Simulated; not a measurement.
A crystal relaxed with r2SCAN has space group P4/mmm (No. 123) and a = 3.658 Å, c = 6.265 Å.

| atom | site | x | y | z |
| --- | --- | --- | --- | --- |
| Xx | 1d | 0.5000 | 0.5000 | 0.5000 |
| Al | 1a | 0.0000 | 0.0000 | 0.0000 |
| F | 2f | 0.5000 | 0.0000 | 0.0000 |
| F | 2g | 0.0000 | 0.0000 | 0.2814 |

r2SCAN gives an indirect gap of 8.06 eV, from X to Γ; the least direct gap is 8.49 eV at Γ. PBE gives an indirect gap of 7.20 eV, from X to Γ; the least direct gap is 7.63 eV at Γ. Meshes: r2SCAN 8×8×4, PBE 8×8×4. r2SCAN's ε∞ is 2.0 along all three axes, to this precision.

Task: Which element is Xx?
A. Na
B. Rb
C. H
D. K

Result: B. Xx is Rb: a 6-atom cell of RbAlF₄ started from a crystallographic database. Around Rb lie 8 F at 2.93 Å; around Al lie 6 F at 1.76–1.83 Å; around F lie 2 Al at 1.83 Å; around F lie 1 Al at 1.76 Å and 4 Rb at 2.93 Å.

Calculated for a static, non-magnetic cell.

Timing: 6 timed runs behind this (inputs of 6 atoms) took 2.3 to 46 s of wall time each (median 7.4 s), on 2 threads of AMD EPYC 7R13 (Zen 3). The hosts were shared with other jobs. The program was a development build.
